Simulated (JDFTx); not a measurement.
# Nb (Im-3m) in JDFTx: a series of runs, part 2 of 2

JDFTx 1.7.0 (patched build). Earlier steps stand in the parts before.

## (5) Relaxation of cell and atoms, PBE

File Nb.in:

```
lattice \
   -3.1444097851     3.1444097851     3.1444097851 \
    3.1444097851    -3.1444097851     3.1444097851 \
    3.1444097851     3.1444097851    -3.1444097851
coords-type Cartesian
ion Nb     0.0000000000     0.0000000000     0.0000000000 1

ion-species pseudo/Nb.upf
elec-cutoff 40
elec-ex-corr gga-PBE
kpoint-folding 11 11 11
elec-smearing Fermi 0.0018374661
elec-n-bands 12
electronic-SCF nIterations 100 energyDiffThreshold 1e-09
electronic-minimize nIterations 30 energyDiffThreshold 1e-7
forces-output-coords Cartesian
lattice-minimize nIterations 40 energyDiffThreshold 1e-6

dump-name run.$VAR
dump End Ecomponents EigStats BandEigs Kpoints Forces Stress
```

Potentials or basis: SPMS-PBE-1.0 with smoothed tails.

Launch:

```sh
jdftx -c 1 -i Nb.in -o Nb.out
```

The program printed:

```text
*************** JDFTx 1.7.0 (patched build) ***************

Input parsed successfully to the following command list (including defaults):

basis kpoint-dependent
coords-type Cartesian
core-overlap-check vector
coulomb-interaction Periodic
davidson-band-ratio 1.1
dump End Forces BandEigs EigStats Ecomponents Stress Kpoints
dump-name run.$VAR
elec-cutoff 40
elec-eigen-algo Davidson
elec-ex-corr gga-PBE
elec-n-bands 12 1
elec-smearing Fermi 0.00183747
electronic-minimize  \
	dirUpdateScheme      FletcherReeves \
	linminMethod         DirUpdateRecommended \
	nIterations          30 \
	history              15 \
	knormThreshold       0 \
	maxThreshold         no \
	energyDiffThreshold  1e-07 \
	nEnergyDiff          2 \
	convergeAll          no \
	alphaTstart          1 \
	alphaTmin            1e-10 \
	updateTestStepSize   yes \
	alphaTreduceFactor   0.1 \
	alphaTincreaseFactor 3 \
	nAlphaAdjustMax      3 \
	wolfeEnergy          0.0001 \
	wolfeGradient        0.9 \
	abortOnFailedStep    no \
	fdTest               no
electronic-scf  \
	nIterations	100 \
[... 277 lines left out ...]
SCF: Cycle:  2   F: -57.635774151006430   dF: -4.812e-09   |Residual|: 2.411e-05   |deigs|: 1.308e-05
	FillingsUpdate:  mu: +0.641980837  nElectrons: 13.000000
SCF: Cycle:  3   F: -57.635774151707373   dF: -7.009e-10   |Residual|: 7.505e-06   |deigs|: 8.047e-06
	FillingsUpdate:  mu: +0.641981078  nElectrons: 13.000000
SCF: Cycle:  4   F: -57.635774151769340   dF: -6.197e-11   |Residual|: 2.553e-06   |deigs|: 3.373e-06
SCF: Converged (|Delta E|<1.000000e-09 for 2 iters).
[... 165 lines left out ...]
	FillingsUpdate:  mu: +0.647941781  nElectrons: 13.000000
SCF: Cycle:  1   F: -57.635796809417180   dF: -1.648e-09   |Residual|: 7.365e-06   |deigs|: 1.171e-05
	FillingsUpdate:  mu: +0.647941910  nElectrons: 13.000000
SCF: Cycle:  2   F: -57.635796809408582   dF: +8.598e-12   |Residual|: 8.519e-06   |deigs|: 8.623e-06
	FillingsUpdate:  mu: +0.647941060  nElectrons: 13.000000
SCF: Cycle:  3   F: -57.635796809453559   dF: -4.498e-11   |Residual|: 2.537e-06   |deigs|: 1.268e-05
	FillingsUpdate:  mu: +0.647940675  nElectrons: 13.000000
SCF: Cycle:  4   F: -57.635796809452330   dF: +1.229e-12   |Residual|: 1.526e-06   |deigs|: 8.083e-06
	FillingsUpdate:  mu: +0.647940927  nElectrons: 13.000000
SCF: Cycle:  5   F: -57.635796809455485   dF: -3.155e-12   |Residual|: 1.588e-07   |deigs|: 4.593e-06
	FillingsUpdate:  mu: +0.647940936  nElectrons: 13.000000
SCF: Cycle:  6   F: -57.635796809456103   dF: -6.182e-13   |Residual|: 9.105e-08   |deigs|: 3.433e-06
SCF: Converged (|Delta E|<1.000000e-09 for 2 iters).

Setting wave functions to eigenvectors of Hamiltonian
LatticeMinimize: 	Wolfe criterion not satisfied: alpha: 1  (E-E0)/|gdotd0|: 0.149106  gdotd/gdotd0: -0.701969 (taking cubic step)

-------- Electronic minimization -----------
Will mix electronic density at each iteration.
	FillingsUpdate:  mu: +0.647940936  nElectrons: 13.000000
	FillingsUpdate:  mu: +0.647917260  nElectrons: 13.000000
SCF: Cycle:  0   F: -57.635796809013087   dF: -7.865e-11   |Residual|: 2.340e-06   |deigs|: 2.824e-06
	FillingsUpdate:  mu: +0.647917074  nElectrons: 13.000000
SCF: Cycle:  1   F: -57.635796809834659   dF: -8.216e-10   |Residual|: 2.671e-06   |deigs|: 6.718e-06
SCF: Converged (|Delta E|<1.000000e-09 for 2 iters).
[... 25 lines left out ...]
# Energy components:
   Eewald =      -49.0737060999018411
       EH =        7.6535101150891425
     Eloc =      -31.8699322045152122
      Enl =        6.1603316935093488
      Exc =      -13.2272357512412793
 Exc_core =        4.9309353964312796
       KE =       17.7908479438551907
-------------------------------------
     Etot =      -57.6352489067733771
       TS =        0.0005479030612800
-------------------------------------
        F =      -57.6357968098346589

LatticeMinimize: Iter:   4  F: -57.635796809834659  |grad|_K:  1.486e-06  alpha:  3.488e-01  linmin: -1.000e+00
LatticeMinimize: Converged (|Delta F|<1.000000e-06 for 2 iters).

#--- Lowdin population analysis ---
# oxidation-state Nb +0.041

Dumping 'run.eigStats' ...
	eMin: -1.348379 at state 0 ( [ +0.000000 +0.000000 +0.000000 ] spin 0 )
	HOMO: +0.647380 at state 24 ( [ +0.090909 +0.181818 -0.181818 ] spin 0 )
	mu  : +0.647917
	LUMO: +0.649573 at state 6 ( [ +0.000000 +0.090909 +0.090909 ] spin 0 )
	eMax: +1.285675 at state 47 ( [ +0.272727 +0.272727 -0.272727 ] spin 0 )
	HOMO-LUMO gap: +0.002193
	Optical gap  : +0.003771 at state 6 ( [ +0.000000 +0.090909 +0.090909 ] spin 0 )
Done!
```

What came out:

* Free energy: -1568.3499 eV
* Relaxed volume: 18.23 Å³/atom
* Relaxed cell: a = 2.872 Å, b = 2.872 Å, c = 2.872 Å, α = 109.47°, β = 109.47°, γ = 109.47°
* Space group after relaxing (to 0.05 Å): Im-3m (No. 229)
* Energy gained by relaxing: 1.1 meV/atom
* Ionic steps: 5
* Pressure after relaxing: 0.0 GPa
* Band gap on the k mesh: none (metal or under the smearing width)

The path:
| step | energy change (eV) | largest force (eV/Å) | pressure (GPa) | volume (Å³) |
| --- | --- | --- | --- | --- |
| 1 | 0.0000 | 0.0000 | -1.80 | 18.43 |
| 2 | -0.0005 | 0.0000 | -1.35 | 18.38 |
| 3 | -0.0011 | 0.0000 | -0.04 | 18.24 |
| 4 | -0.0011 | 0.0000 | -0.01 | 18.23 |
| 5 | -0.0011 | 0.0000 | 0.00 | 18.23 |

Final structure:
```
Nb
1.0
    -1.65802    1.65802    1.65802
     1.65802   -1.65802    1.65802
     1.65802    1.65802   -1.65802
Nb
1
Cartesian
  0.0000 0.0000 0.0000
```

## (6) Relaxation of cell and atoms, PBE

Nb.in, as its differences from that of step 5:

```diff
@@ -8,3 +8,3 @@
 ion-species pseudo/Nb.upf
-elec-cutoff 40
+elec-cutoff 41
 elec-ex-corr gga-PBE
@@ -19,2 +19,2 @@
 dump-name run.$VAR
-dump End Ecomponents EigStats BandEigs Kpoints Forces Stress
+dump End Ecomponents EigStats BandEigs Kpoints Forces Stress ElecDensity Dtot KEdensity
```

Potentials or basis: unnamed-code-NC-SR-PBE with smoothed tails.

Launch:

```sh
jdftx -c 1 -i Nb.in -o Nb.out
```

The program printed:

```text
[... set-up lines left out ...]
LCAOMinimize: Iter:   0  F: -57.2079933881792186  |grad|_K:  2.956e-04  alpha:  1.000e+00
	FillingsUpdate:  mu: +0.652229644  nElectrons: 13.000000
LCAOMinimize: Iter:   1  F: -57.2082563434546003  |grad|_K:  4.082e-06  alpha:  7.473e-01  linmin: -7.796e-03  cgtest:  5.446e-02
LCAOMinimize: Encountered beta<0, resetting CG.
	FillingsUpdate:  mu: +0.652227521  nElectrons: 13.000000
LCAOMinimize: Iter:   2  F: -57.2082564102570217  |grad|_K:  5.473e-08  alpha:  9.943e-01  linmin: -1.569e-03  cgtest:  1.568e-02
LCAOMinimize: Encountered beta<0, resetting CG.
	FillingsUpdate:  mu: +0.652227555  nElectrons: 13.000000
LCAOMinimize: Iter:   3  F: -57.2082564102694491  |grad|_K:  2.750e-08  alpha:  1.482e+00  linmin:  1.062e-01  cgtest: -9.990e-01
LCAOMinimize: Converged (|Delta F|<1.000000e-06 for 2 iters).

--------- Lattice Minimization ---------

-------- Electronic minimization -----------
Will mix electronic density at each iteration.
	FillingsUpdate:  mu: +0.652227555  nElectrons: 13.000000
	FillingsUpdate:  mu: +0.646110486  nElectrons: 13.000000
SCF: Cycle:  0   F: -57.227649360746163   dF: -1.939e-02   |Residual|: 2.477e-02   |deigs|: 2.327e-01
	FillingsUpdate:  mu: +0.643896991  nElectrons: 13.000000
SCF: Cycle:  1   F: -57.228000983414468   dF: -3.516e-04   |Residual|: 1.239e-02   |deigs|: 7.209e-03
	FillingsUpdate:  mu: +0.642329719  nElectrons: 13.000000
SCF: Cycle:  2   F: -57.228036824053397   dF: -3.584e-05   |Residual|: 2.252e-03   |deigs|: 2.503e-03
	FillingsUpdate:  mu: +0.642533451  nElectrons: 13.000000
SCF: Cycle:  3   F: -57.228038398988197   dF: -1.575e-06   |Residual|: 3.839e-04   |deigs|: 4.632e-04
	FillingsUpdate:  mu: +0.642480839  nElectrons: 13.000000
SCF: Cycle:  4   F: -57.228038601536319   dF: -2.025e-07   |Residual|: 1.726e-04   |deigs|: 1.163e-04
	FillingsUpdate:  mu: +0.642457747  nElectrons: 13.000000
SCF: Cycle:  5   F: -57.228038626717122   dF: -2.518e-08   |Residual|: 6.950e-05   |deigs|: 6.735e-05
	FillingsUpdate:  mu: +0.642466315  nElectrons: 13.000000
[... 33 lines left out ...]
# Energy components:
   Eewald =      -48.8987198711600541
[... 33 lines left out ...]
LatticeMinimize: 	Wolfe criterion not satisfied: alpha: 1  (E-E0)/|gdotd0|: -0.956866  gdotd/gdotd0: 0.913487 (taking cubic step)

-------- Electronic minimization -----------
Will mix electronic density at each iteration.
	FillingsUpdate:  mu: +0.643233166  nElectrons: 13.000000
	FillingsUpdate:  mu: +0.644769314  nElectrons: 13.000000
SCF: Cycle:  0   F: -57.228061743856152   dF: -3.941e-06   |Residual|: 1.885e-04   |deigs|: 1.588e-05
	FillingsUpdate:  mu: +0.644768258  nElectrons: 13.000000
SCF: Cycle:  1   F: -57.228061766815614   dF: -2.296e-08   |Residual|: 1.062e-04   |deigs|: 1.276e-05
	FillingsUpdate:  mu: +0.644768439  nElectrons: 13.000000
SCF: Cycle:  2   F: -57.228061773878665   dF: -7.063e-09   |Residual|: 1.964e-05   |deigs|: 1.740e-05
	FillingsUpdate:  mu: +0.644769907  nElectrons: 13.000000
SCF: Cycle:  3   F: -57.228061774777750   dF: -8.991e-10   |Residual|: 5.299e-06   |deigs|: 1.345e-05
	FillingsUpdate:  mu: +0.644770568  nElectrons: 13.000000
SCF: Cycle:  4   F: -57.228061774933025   dF: -1.553e-10   |Residual|: 1.770e-06   |deigs|: 1.136e-05
SCF: Converged (|Delta E|<1.000000e-09 for 2 iters).
[... 199 lines left out ...]
# Energy components:
   Eewald =      -49.0944541786385216
       EH =        7.5069407475966008
     Eloc =      -33.8060830981909817
      Enl =        7.7637892538245987
      Exc =      -16.8989924764547794
 Exc_core =        9.1479156948152269
       KE =       18.1533444825625168
-------------------------------------
     Etot =      -57.2275395744853341
       TS =        0.0005504302746906
-------------------------------------
        F =      -57.2280900047600269

LatticeMinimize: Iter:   4  F: -57.228090004760027  |grad|_K:  4.597e-06  alpha:  1.000e+00  linmin:  1.000e+00
LatticeMinimize: Converged (|Delta F|<1.000000e-06 for 2 iters).

#--- Lowdin population analysis ---
# oxidation-state Nb +0.042

Dumping 'run.eigStats' ...
	eMin: -1.344457 at state 0 ( [ +0.000000 +0.000000 +0.000000 ] spin 0 )
	HOMO: +0.650846 at state 24 ( [ +0.090909 +0.181818 -0.181818 ] spin 0 )
	mu  : +0.651426
	LUMO: +0.653044 at state 6 ( [ +0.000000 +0.090909 +0.090909 ] spin 0 )
	eMax: +1.288614 at state 47 ( [ +0.272727 +0.272727 -0.272727 ] spin 0 )
	HOMO-LUMO gap: +0.002198
	Optical gap  : +0.003754 at state 6 ( [ +0.000000 +0.090909 +0.090909 ] spin 0 )
Done!
```

What came out:

```
Free energy                            : -1557.2557 eV
Relaxed volume                         : 18.21 Å³/atom
Relaxed cell                           : a = 2.871 Å, b = 2.871 Å, c = 2.871 Å, α = 109.47°, β = 109.47°, γ = 109.47°
Space group after relaxing (to 0.05 Å) : Im-3m (No. 229)
Energy gained by relaxing              : 1.4 meV/atom
Ionic steps                            : 5
Pressure after relaxing                : 0.0 GPa
Band gap on the k mesh                 : none (metal or under the smearing width)
```

The path:
```
step  energy change (eV)  largest force (eV/Å)  pressure (GPa)  volume (Å³)
   1              0.0000                0.0000           -2.03        18.43
   2             -0.0006                0.0000           -1.51        18.37
   3             -0.0014                0.0000           -0.05        18.21
   4             -0.0014                0.0000           -0.01        18.21
   5             -0.0014                0.0000            0.00        18.21
```

Final structure:
```
Nb
1.0
    -1.65731    1.65731    1.65731
     1.65731   -1.65731    1.65731
     1.65731    1.65731   -1.65731
Nb
1
Direct
  0.00000 0.00000 0.00000
```

## (7) The runs side by side

| potentials or basis | cutoff (eV) | gap on the mesh (eV) | pressure (GPa) | relaxed volume (Å³/atom) |
| --- | --- | --- | --- | --- |
| PseudoDojo-SR-PBE-0.5-standard with smoothed tails | 1116 | none | 0.0 | 18.22 |
| PseudoDojo-SR-PBE-0.5-stringent with smoothed tails | 1116 | none | 0.0 | 18.22 |
| SG15-PBE-1.2 with smoothed tails | 1088 | none | 0.0 | 18.19 |
| SPMS-PBE-1.0 with smoothed tails | 1088 | none | 0.0 | 18.23 |
| unnamed-code-NC-SR-PBE with smoothed tails | 1116 | none | 0.0 | 18.21 |

Alike in all rows: task relaxation of cell and atoms; level PBE; no spin polarisation; cell relaxed; k mesh 11 × 11 × 11; smearing fermi-dirac 0.05 eV.

Total energies depend on the potentials used, so only differences within one code and one set of settings carry meaning.
